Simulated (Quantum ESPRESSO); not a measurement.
# TaF3 (Pm-3m) in Quantum ESPRESSO: single point with PBE

Aim: the single point of TaF3 with PBE.

Everything below comes from runs of Quantum ESPRESSO 7.5. Logs are shortened: lines on timing, memory, paths and dates and some standing lists are left out, and cuts for length are marked.

**1. The crystal as given**

It takes space group Pm-3m (No. 221, cubic). Conventional cell: a = 3.901 Å, b = 3.901 Å, c = 3.901 Å, α = 90.00°, β = 90.00°, γ = 90.00°. Ta (site symmetry m-3m) is surrounded by 6 F at 1.95 Å. Around F (site symmetry 4/mmm) lie 2 Ta at 1.95 Å.

**2. Single point, PBE**

Contents of run.py:

```python
import numpy as np
from ase.calculators.espresso import Espresso, EspressoProfile
import spglib
from ase import Atoms
from ase.io import read

atoms = read('TaF3.cif')
cell, pos, num = spglib.standardize_cell((atoms.cell[:], atoms.get_scaled_positions(), atoms.numbers), to_primitive=True, symprec=1e-4)
atoms = Atoms(numbers=num, cell=cell, scaled_positions=pos, pbc=True)

input_data = {
    'control': {'calculation': 'scf', 'prefix': 'pwscf', 'outdir': './tmp', 'tprnfor': True, 'tstress': True, 'disk_io': 'nowf'},
    'system': {'ecutwfc': 55.0, 'ecutrho': 440.0, 'nbnd': 25, 'occupations': 'smearing', 'smearing': 'fd', 'degauss': 0.00367493},
    'electrons': {'conv_thr': 8e-10, 'electron_maxstep': 120, 'mixing_beta': 0.5},
}
pseudopotentials = {'Ta': 'Ta_pbe_v1.uspp.F.UPF', 'F': 'f_pbe_v1.4.uspp.F.UPF'}
profile = EspressoProfile(command='pw.x', pseudo_dir='pseudo')
atoms.calc = Espresso(profile=profile, input_data=input_data, pseudopotentials=pseudopotentials, kpts=(7, 7, 7), koffset=(0, 0, 0))

print(f'energy {atoms.get_potential_energy():.8f} eV')
print('forces (eV/A)')
print(np.round(atoms.get_forces(), 6))
print('stress (eV/A^3, Voigt)')
print(np.round(atoms.get_stress(), 8))
print(f'Fermi level {atoms.calc.get_fermi_level():.4f} eV')
```

Contents of TaF3.cif:

```cif
data_TaF3
_cell_length_a 3.90120000
_cell_length_b 3.90120000
_cell_length_c 3.90120000
_cell_angle_alpha 90.00000000
_cell_angle_beta 90.00000000
_cell_angle_gamma 90.00000000
_space_group_name_H-M_alt 'Pm-3m'
_space_group_name_Hall '-P 4 2 3'
_space_group_IT_number 221
loop_
_space_group_symop_operation_xyz
'x,y,z'
'-x,-y,-z'
'-y,x,z'
'y,-x,-z'
'-x,-y,z'
'x,y,-z'
'y,-x,z'
'-y,x,-z'
'x,-y,-z'
'-x,y,z'
'-y,-x,-z'
'y,x,z'
'-x,y,-z'
'x,-y,z'
'y,x,-z'
'-y,-x,z'
'z,x,y'
'-z,-x,-y'
'z,-y,x'
'-z,y,-x'
'z,-x,-y'
'-z,x,y'
'z,y,-x'
'-z,-y,x'
'-z,x,-y'
'z,-x,y'
'-z,-y,-x'
'z,y,x'
'-z,-x,y'
'z,x,-y'
'-z,y,x'
'z,-y,-x'
'y,z,x'
'-y,-z,-x'
'x,z,-y'
'-x,-z,y'
'-y,z,-x'
'y,-z,x'
'-x,z,y'
'x,-z,-y'
'-y,-z,x'
'y,z,-x'
'-x,-z,-y'
'x,z,y'
'y,-z,-x'
'-y,z,x'
'x,-z,y'
'-x,z,-y'
loop_
_atom_site_label
_atom_site_type_symbol
_atom_site_symmetry_multiplicity
_atom_site_Wyckoff_symbol
_atom_site_fract_x
_atom_site_fract_y
_atom_site_fract_z
_atom_site_occupancy
Ta1 Ta 1 a 0.0000000000 0.0000000000 0.0000000000 1
F1 F 3 d 0.0000000000 0.0000000000 0.5000000000 1
```

Potentials or basis: SSSP 1.3 efficiency PBE.

Launch:

```console
> OMP_NUM_THREADS=1 python run.py
```

What it wrote:

```text
energy -3917.15462517 eV
forces (eV/A)
[[0. 0. 0.]
 [0. 0. 0.]
 [0. 0. 0.]
 [0. 0. 0.]]
stress (eV/A^3, Voigt)
[-0.16183354 -0.16183354 -0.16183354 -0.         -0.         -0.        ]
Fermi level 10.2254 eV
```

espresso.pwi:

```text
&CONTROL
   calculation      = 'scf'
   tstress          = .true.
   tprnfor          = .true.
   outdir           = './tmp'
   prefix           = 'pwscf'
   disk_io          = 'nowf'
   pseudo_dir       = 'pseudo'
/
&SYSTEM
   nbnd             = 25
   ecutwfc          = 55.0
   ecutrho          = 440.0
   occupations      = 'smearing'
   degauss          = 0.00367493
   smearing         = 'fd'
   ntyp             = 2
   nat              = 4
   ibrav            = 0
/
&ELECTRONS
   electron_maxstep = 120
   conv_thr         = 8e-10
   mixing_beta      = 0.5
/
&IONS
/
&CELL
/
&FCP
/
&RISM
/
ATOMIC_SPECIES
Ta 180.94788 Ta_pbe_v1.uspp.F.UPF
F 18.998403163 f_pbe_v1.4.uspp.F.UPF

K_POINTS automatic
7 7 7  0 0 0

CELL_PARAMETERS angstrom
3.90120000000000 0.00000000000000 0.00000000000000
0.00000000000000 3.90120000000000 0.00000000000000
0.00000000000000 0.00000000000000 3.90120000000000

ATOMIC_POSITIONS angstrom
Ta 0.0000000000 0.0000000000 0.0000000000  
F 0.0000000000 0.0000000000 1.9506000000  
F 1.9506000000 0.0000000000 0.0000000000  
F 0.0000000000 1.9506000000 0.0000000000
```

espresso.pwo:

```text
This program is part of the open-source Quantum ESPRESSO suite
     for quantum simulation of materials; please cite
         "P. Giannozzi et al., J. Phys.:Condens. Matter 21 395502 (2009);
         "P. Giannozzi et al., J. Phys.:Condens. Matter 29 465901 (2017);
         "P. Giannozzi et al., J. Chem. Phys. 152 154105 (2020);
     in publications or presentations arising from this work. More details at

Warning: card &CELL ignored
Warning: card &FCP ignored
Warning: card &RISM ignored

     Message from routine setup:
     using ibrav=0 with symmetry is DISCOURAGED, use correct ibrav instead

     G-vector sticks info
     --------------------
     sticks:   dense  smooth     PW     G-vecs:    dense   smooth      PW
     Sum        1901     949    285                62525    22119    3575

     Using Slab Decomposition

     bravais-lattice index     =            0
     lattice parameter (alat)  =       7.3722  a.u.
     unit-cell volume          =     400.6741 (a.u.)^3
     number of atoms/cell      =            4
     number of atomic types    =            2
     number of electrons       =        34.00
     number of Kohn-Sham states=           25
     kinetic-energy cutoff     =      55.0000  Ry
     charge density cutoff     =     440.0000  Ry
     scf convergence threshold =      8.0E-10
     mixing beta               =       0.5000
     number of iterations used =            8  plain     mixing
     Exchange-correlation=  SLA  PW   PBX  PBC
                           (   1   4   3   4   0   0   0)

     celldm(1)=   7.372200  celldm(2)=   0.000000  celldm(3)=   0.000000
     celldm(4)=   0.000000  celldm(5)=   0.000000  celldm(6)=   0.000000

     crystal axes: (cart. coord. in units of alat)
               a(1) = (   1.000000   0.000000   0.000000 )
               a(2) = (   0.000000   1.000000   0.000000 )
               a(3) = (   0.000000   0.000000   1.000000 )

     reciprocal axes: (cart. coord. in units 2 pi/alat)
               b(1) = (  1.000000  0.000000  0.000000 )
               b(2) = (  0.000000  1.000000  0.000000 )
               b(3) = (  0.000000  0.000000  1.000000 )

     PseudoPot. # 1 for Ta read from file:
     Ta_pbe_v1.uspp.F.UPF
[... 40 lines left out ...]
                       cart. coord. in units 2pi/alat
        k(    1) = (   0.0000000   0.0000000   0.0000000), wk =   0.0058309
        k(    2) = (   0.0000000   0.0000000   0.1428571), wk =   0.0349854
        k(    3) = (   0.0000000   0.0000000   0.2857143), wk =   0.0349854
        k(    4) = (   0.0000000   0.0000000   0.4285714), wk =   0.0349854
        k(    5) = (   0.0000000   0.1428571   0.1428571), wk =   0.0699708
        k(    6) = (   0.0000000   0.1428571   0.2857143), wk =   0.1399417
[... 12 lines left out ...]
        k(   19) = (   0.2857143   0.4285714   0.4285714), wk =   0.1399417
        k(   20) = (   0.4285714   0.4285714   0.4285714), wk =   0.0466472

     Dense  grid:    62525 G-vectors     FFT dimensions: (  50,  50,  50)

     Smooth grid:    22119 G-vectors     FFT dimensions: (  36,  36,  36)

     Initial potential from superposition of free atoms

     starting charge      33.9989, renormalised to      34.0000

     negative rho (up, down):  9.552E-02 0.000E+00
     Starting wfcs are   25 randomized atomic wfcs

     Self-consistent Calculation

     iteration #  1     ecut=    55.00 Ry     beta= 0.50
     Davidson diagonalization with overlap
     ethr =  1.00E-02,  avg # of iterations =  4.8

     negative rho (up, down):  9.776E-02 0.000E+00
[... 58 lines left out ...]
     iteration #  8     ecut=    55.00 Ry     beta= 0.50
     Davidson diagonalization with overlap
     ethr =  3.11E-12,  avg # of iterations =  2.3

     negative rho (up, down):  9.950E-02 0.000E+00

     End of self-consistent calculation

          k = 0.0000 0.0000 0.0000 (  2777 PWs)   bands (ev):

   -59.9857 -26.8265 -26.8265 -26.8265 -18.8834 -18.5773 -18.5773   0.0382
     0.0382   0.0382   0.9501   0.9501   0.9501   0.9936   0.9936   0.9936
     8.9911   8.9911   8.9911   9.7185  12.8578  12.8578  18.8371  19.1872
    19.6079
[... 129 lines left out ...]
   -59.9805 -27.1766 -27.1761 -27.1761 -17.5061 -17.4893 -17.4893  -2.3062
    -2.3062  -2.2683  -1.0845  -1.0651  -1.0651   1.5649   1.5649   1.5822
    11.8181  11.8628  11.8628  14.0196  16.5579  17.1841  17.1841  17.7189
    17.7189

     the Fermi energy is    10.2254 ev

!    total energy              =    -287.90557985 Ry
     estimated scf accuracy    <          1.6E-10 Ry
     smearing contrib. (-TS)   =      -0.00242734 Ry
     internal energy E=F+TS    =    -287.90315251 Ry

     The total energy is F=E-TS. E is the sum of the following terms:
     one-electron contribution =    -160.83627953 Ry
     hartree contribution      =      95.53420904 Ry
     xc contribution           =     -70.64828103 Ry
     ewald contribution        =    -151.95280100 Ry

     convergence has been achieved in   8 iterations

     negative rho (up, down):  9.950E-02 0.000E+00

     Forces acting on atoms (cartesian axes, Ry/au):

     atom    1 type  1   force =     0.00000000    0.00000000    0.00000000
     atom    2 type  2   force =     0.00000000    0.00000000    0.00000000
     atom    3 type  2   force =     0.00000000    0.00000000    0.00000000
     atom    4 type  2   force =     0.00000000    0.00000000    0.00000000

     Total force =     0.000000     Total SCF correction =     0.000000

     Computing stress (Cartesian axis) and pressure

     negative rho (up, down):  9.950E-02 0.000E+00
          total   stress  (Ry/bohr**3)                   (kbar)     P=      259.29
   0.00176259   0.00000000   0.00000000          259.29        0.00        0.00
   0.00000000   0.00176259   0.00000000            0.00      259.29        0.00
   0.00000000   0.00000000   0.00176259            0.00        0.00      259.29

=------------------------------------------------------------------------------=
   JOB DONE.
=------------------------------------------------------------------------------=
```

Run time: 19 s. Hardware: 1 thread of Intel Xeon 6975P-C (Granite Rapids), shared host; peak memory 0.45 GiB.

Results:

- Free energy: -3917.1550 eV
- Pressure: 25.9 GPa
- Band gap on the k mesh: none (metal or under the smearing width)

Levels at points of the mesh, in eV from the Fermi level:
```
           k point  band 14  band 15  band 16  band 17  band 18  band 19  band 20  band 21
(0.00, 0.00, 0.00)    -9.23    -9.23    -9.23    -1.23    -1.23    -1.23    -0.51     2.63
```

Caveat: so large a pressure means that the cell lies far from this level's equilibrium, or that cutoff or potentials fall short. Spin-orbit coupling is left out, which matters for the levels of Ta.

**3. For comparison**

An earlier run on the cell as given: functional PBE; potentials or basis SSSP 1.3 efficiency PBE; cutoff 748 eV; density cutoff 5987 eV; k mesh 7 × 7 × 7; occupations fermi-dirac, width 0.05 eV; no spin polarisation.

* Pressure: 25.9 GPa
* Band gap on the k mesh: none (metal or under the smearing width)
